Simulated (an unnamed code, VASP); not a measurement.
Two plane-wave programs on TiNi

INCAR

```
SYSTEM = TiNi
ALGO = Normal
EDIFF = 1E-6
ENCUT = 520
GGA = PS
ISIF = 2
ISMEAR = -1
ISPIN = 2
LASPH = .TRUE.
LCHARG = .FALSE.
LMAXMIX = 4
LORBIT = 11
LREAL = .FALSE.
LWAVE = .FALSE.
MAGMOM = 1 1
NBANDS = 22
NELM = 150
PREC = Accurate
SIGMA = 0.05
```

KPOINTS

```
k-points
0
G
  9 9 9
  0 0 0
```

POSCAR

```
TiNi
1.0
    2.9880661300      0.0000000000      0.0000000000
    0.0000000000      2.9880661300      0.0000000000
    0.0000000000      0.0000000000      2.9880661300
Ni Ti
1 1
Direct
    0.0000000000      0.0000000000      0.0000000000
    0.5000000000      0.5000000000      0.5000000000
```

File input.yaml:

```yaml
crystal:
  lattice:
    - [2.98806613, 0.0, 0.0]
    - [0.0, 2.98806613, 0.0]
    - [0.0, 0.0, 2.98806613]
  atoms:
    - { symbol: Ni, position: [0.0, 0.0, 0.0], spin: 1.0 }
    - { symbol: Ti, position: [0.5, 0.5, 0.5], spin: 1.0 }
hamiltonian:
  xc: pbesol
  pseudopotentials: { kind: paw }
magnetization:
  spin_polarized: true
kpoints:
  mp_grid: { grid: [9, 9, 9] }
scf:
  occupations: { method: fermi_dirac, width: 0.05 }
output:
  forces: true
  stress: true
  eigenvalues: true
  write_density: true
  write_potential: true
  elf: true
  volumetric_format: npy
```

The cell comes from a database or a generator and needn't be the stable form of this composition.

Alike in both runs: task single point; functional PBEsol; k mesh 9 × 9 × 9; occupations fermi-dirac, width 0.05 eV; collinear spin.

```csv
,VASP,unnamed code
version,VASP 6.6.1,unnamed code
potentials or method,"VASP PAW PBE potentials, release 64 (Ni, Ti_sv)",unnamed-code PAW
plane-wave cutoff (eV),520,420
valence electrons in the cell,22,30
```

The unnamed code gave:

| Property | Result |
| --- | --- |
| gap on the k mesh at the Fermi level (eV) | none |
| pressure (GPa) | -3.1 |
| net moment per atom (μB) | 0.00 |

Estimate VASP's values.

gap on the k mesh at the Fermi level (eV): none; pressure (GPa): -3.5; net moment per atom (μB): 0.00.

A gap of «none» marks a metal or a gap that the smearing closes. The two sets of potentials don't hold the same shells in valence.

Caveats: the PAW data sets were made with another functional, which shifts forces and pressure a little (VASP); the PAW data sets come from PBE, with cores solved anew for the run's functional, which leaves a small shift of forces and pressure (unnamed code); the starting moments weren't kept (unnamed code).

Cost of the runs:

|  | VASP | unnamed code |
| --- | --- | --- |
| wall time | not given | 5 s |
| run on | 1 core | 1 thread |
| processor | Intel Xeon Platinum 8259CL (Skylake/Cascade Lake) | Intel Xeon at 2.3 GHz |
| launch command | `mpirun -np 1 vasp_std > vasp.out` | `dft run input.yaml --threads 1 --pin off --max-ram 3584MiB --backend cpu --events-out ev --progress --plain --runs-dir out` |

Each run was timed once on a host shared with other jobs, which can slow it. A run may also have computed things that aren't shown. The unnamed code was a development build. These times show the scale of the cost.
